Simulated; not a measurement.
# Ti2O under changes of volume

One of the cells (11.596 Å³/atom); the others are scaled copies at fixed shape and fractional positions:

```
Ti O
1.0
     2.91940    0.00000    0.00000
    -1.45970    2.52827    0.00000
     0.00000    0.00000    4.71300
Ti O
2 1
Direct
  0.33333 0.66667 0.72126
  0.66667 0.33333 0.27874
  0.00000 0.00000 0.00000
```

| Quantity | Value |
| --- | --- |
| Program | unnamed code |
| Functional | PBEsol |
| Potentials or basis | all-electron LAPW, scalar-relativistic |
| Cutoff | 319 eV (chosen from the basis error) |
| Basis error allowed | 0.002 eV/atom |
| k mesh | 10 × 10 × 6 |
| Occupations | fermi-dirac, width 0.05 eV |
| Spin | no spin polarisation |

```csv
volume (Å³/atom),energy over the lowest point (meV/atom),pressure (GPa),largest force (eV/Å)
10.900,?,?,?
11.132,29.67,14.1,1.361
11.364,13.02,9.0,1.347
11.596,3.35,4.4,1.331
11.828,0.00,0.3,1.312
12.059,2.31,-3.4,1.290
12.291,9.76,-6.8,1.267
```

What does the run at 10.900 Å³/atom give?

Energy over the lowest point 54.05 meV/atom; pressure 19.7 GPa; largest force 1.370 eV/Å.

Worked out: A Birch-Murnaghan fit of order 3 (a polynomial in V^(-2/3)) to the other rows has its minimum at 11.84 Å³/atom with B0 = V·E''(V) = 199 GPa and B' = 4.2 at fixed shape and positions, which overstates the stiffness. It gives 54.08 meV/atom at 10.900 Å³/atom, against the run's 54.05, and -dE/dV = 19.7 GPa, against 19.7.

Energies are extrapolated to zero smearing.

Caveats: forces of over 1 eV/Å show positions far from the minimum, so gaps and moduli don't describe the material at rest.

Cost: 7 timed runs behind this (PBEsol single point; inputs of 3 atoms) needed 14 to 15 s of wall time each (median 15 s), on 2 threads of Arm Neoverse V1. Launch command: `dft run input.yaml --threads 2 --pin off --max-ram 6144MiB --backend cpu --events-out ev --progress --plain --runs-dir out`. The hosts were shared, and the program was a development build.
